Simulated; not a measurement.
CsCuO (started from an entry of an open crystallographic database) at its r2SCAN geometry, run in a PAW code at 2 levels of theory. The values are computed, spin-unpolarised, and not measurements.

The PBE0 input:
```yaml
crystal:
  lattice:
    - [4.9893138422, 0.0, 0.0]
    - [0.0, 5.2661153864, 2.9810057035]
    - [0.0, -5.2661153864, 2.9810057035]
  atoms:
    - { symbol: Cs, position: [0.25, 0.3152603023, 0.6894056789] }
    - { symbol: Cs, position: [0.75, 0.6894056789, 0.3152603023] }
    - { symbol: Cu, position: [0.0, 0.0023333788, 0.0023333788] }
    - { symbol: Cu, position: [0.5, 0.0023333788, 0.0023333788] }
    - { symbol: O, position: [0.25, 0.8771443436, 0.1275229177] }
    - { symbol: O, position: [0.75, 0.1275229177, 0.8771443436] }
kpoints:
  mp_grid: { grid: [4, 4, 4] }
  band_path:
    path:
      - [0.0, 0.0, 0.0]
      - [0.0, 0.5, -0.5]
      - [0.0, 0.6698903414, -0.3301096586]
      - [0.0, 0.3301096586, 0.3301096586]
      - [-0.5, 0.0, 0.0]
      - [-0.5, 0.3301096586, 0.3301096586]
      - [-0.5, 0.6698903414, -0.3301096586]
      - [-0.5, 0.5, -0.5]
      - [0.0, 0.5, 0.0]
      - [0.0, -0.114583, 0.109375]
      - [0.0, 0.1, -0.1]
    npoints: 1
hamiltonian:
  xc: pbe0
scf:
  occupations: { method: fixed }
  n_extra_bands: 5
output:
  forces: true
  stress: true
  eigenvalues: true
```

Main results, then, where recorded, the levels near the gap in eV from the Fermi energy (columns number the bands from 0), one row a point of the path (Γ, Y, C₀, Σ₀, Z, A₀, E₀, T, S, (0, -0.115, 0.109), Γ–Y (0.20)):
```
Crystal: 6 atoms, lattice volume = 156.648 Å³
Symmetry: 8 space group operations
Space group: Cmcm (ITA 63)
```
```
Basis set: ecut = 420 eV, 3049 PW (Γ)
Bands: 39, of which v1, the nominal top of the filled ones, is band 34 counted from 1 (33 counted from 0)
k-points: 21 of 64
Exchange kernel: α = 0.2500, full range, Wigner–Seitz truncation, v(0) = 15993.3674 eV·Å³, q-mesh 4×4×4
hybrid outer 1: dexx = +5.310e-2 eV, tail = 2.12e-4 eV
hybrid outer 2: dexx = +2.612e-6 eV, tail = 1.69e-7 eV, Δε = 7.28e-3 eV, ΔF = 1.22e-2 eV/Å
hybrid outer 3: dexx = +4.831e-9 eV, tail = 7.07e-9 eV, Δε = 1.64e-4 eV, ΔF = 3.28e-4 eV/Å
Free energy (F): -25733.409721 eV
Fermi energy:    5.450519 eV
--- Forces (eV/Å), atoms counted from 1 ---
  atom   1  Cs      0.00000    -0.02081      0.00000
  atom   2  Cs      0.00000      0.02081      0.00000
  atom   3  Cu      0.00000      0.00000      0.00000
  atom   4  Cu      0.00000      0.00000      0.00000
  atom   5  O       0.00000    -0.07228      0.00000
  atom   6  O       0.00000      0.07228      0.00000
--- Stress (GPa, compression-positive) ---
        1.442171       0.000000       0.000000
        0.000000       0.562060       0.000000
        0.000000       0.000000       0.155759
  P = ⅓ Tr σ = 0.7200 GPa (7.200 kbar)
```
```tsv
band_31	band_32	band_33	band_34	band_35	band_36
-2.251	-0.536	0.000	3.113	3.119	4.271
-2.039	-0.642	-0.192	4.092	4.850	5.239
-2.129	-0.864	-0.183	3.512	4.359	4.777
-2.129	-0.864	-0.183	3.512	4.359	4.777
-1.579	-1.328	-1.328	4.222	4.222	4.476
-1.617	-1.528	-1.528	4.211	4.211	5.685
-1.617	-1.528	-1.528	4.211	4.211	5.685
-1.598	-1.293	-1.293	4.768	4.768	5.228
-2.182	-0.893	-0.138	3.161	4.189	4.641
-2.223	-0.548	-0.020	2.969	3.507	4.347
-2.229	-0.546	-0.016	2.971	3.456	4.331
```

PBE0 gives an indirect gap of 2.97 eV, from Γ to k = (0, -0.115, 0.109); the least direct gap is 2.99 eV at Γ–Y (0.20 of the way from Γ). Least and direct gap differ so little that the kind isn't settled.

Hartree-Fock. Against the first input these blocks differ (the band path and keys that only write files left aside):
```yaml
hamiltonian:
  xc: hf
```

```
Basis set: ecut = 420 eV, 3049 PW (Γ)
Bands: 39, of which v1, the nominal top of the filled ones, is band 34 counted from 1 (33 counted from 0)
k-points: 21 of 64
Exchange kernel: α = 1.0000, full range, Wigner–Seitz truncation, v(0) = 15993.3674 eV·Å³, q-mesh 4×4×4
hybrid outer 1: dexx = +2.435e0 eV, tail = 4.08e-2 eV
hybrid outer 2: dexx = +1.940e-3 eV, tail = 4.01e-4 eV, Δε = 5.10e-2 eV, ΔF = 1.53e-2 eV/Å
hybrid outer 3: dexx = +6.004e-5 eV, tail = 4.12e-6 eV, Δε = 9.88e-3 eV, ΔF = 2.14e-2 eV/Å
hybrid outer 4: dexx = +7.027e-7 eV, tail = 5.99e-8 eV, Δε = 1.02e-3 eV, ΔF = 1.20e-3 eV/Å
hybrid outer 5: dexx = +5.814e-9 eV, tail = 1.37e-9 eV, Δε = 1.14e-4 eV, ΔF = 4.55e-4 eV/Å
Free energy (F): -25501.544448 eV
Fermi energy:    2.510125 eV
--- Forces (eV/Å), atoms counted from 1 ---
  atom   1  Cs      0.00000      0.02902      0.00000
  atom   2  Cs      0.00000    -0.02902      0.00000
  atom   3  Cu      0.00000      0.00000      0.00000
  atom   4  Cu      0.00000      0.00000      0.00000
  atom   5  O       0.00000    -0.41884      0.00000
  atom   6  O       0.00000      0.41884      0.00000
--- Stress (GPa, compression-positive) ---
        5.698295       0.000000       0.000000
        0.000000       3.726067       0.000000
        0.000000       0.000000       2.107112
  P = ⅓ Tr σ = 3.8438 GPa (38.438 kbar)
```
```tsv
band_31	band_32	band_33	band_34	band_35	band_36
-2.253	-1.191	0.000	9.062	9.121	10.419
-2.061	-1.394	-0.281	10.281	10.627	11.610
-2.177	-1.754	-0.260	9.344	10.629	10.991
-2.177	-1.754	-0.260	9.344	10.629	10.991
-2.061	-2.004	-2.004	10.335	10.335	10.437
-2.406	-1.832	-1.832	10.106	10.106	12.324
-2.406	-1.832	-1.832	10.106	10.106	12.324
-2.016	-1.709	-1.709	10.899	10.899	11.489
-2.240	-1.802	-0.198	8.971	10.524	10.624
-2.227	-1.212	-0.030	8.940	9.518	10.509
-2.232	-1.208	-0.024	8.941	9.462	10.491
```

Hartree-Fock gives an indirect gap of 8.88 eV, from Γ to Γ–S (0.50 of the way from Γ); the least direct gap is 8.96 eV at Γ–Y (0.20 of the way from Γ). The mean pressure at these positions is +3.8 GPa, compression counted positive. The stress of a hybrid is loosely converged here.

Totals of different functionals can't be compared.

Spin-orbit coupling is left out.

The meshes of the hybrids are coarse, so their gaps aren't converged to the digits shown.

Timing: 5 timed runs behind this (inputs of 6 atoms) took 11 s to 1.9 min of wall time each (median 50 s), on 2 threads of AMD EPYC 7R13 (Zen 3), plus one NVIDIA H100 GPU for 2 of the runs. Among them: PBE band structure, 11 s on 2 threads; PBE relaxation, 32 s on 2 threads; r2SCAN relaxation, 50 s on 2 threads; PBE0 single point, 1.9 min on one NVIDIA H100 GPU, with 2 threads. The times give a sense of scale, and aren't a controlled comparison. The hosts were shared, and the program was a development build.
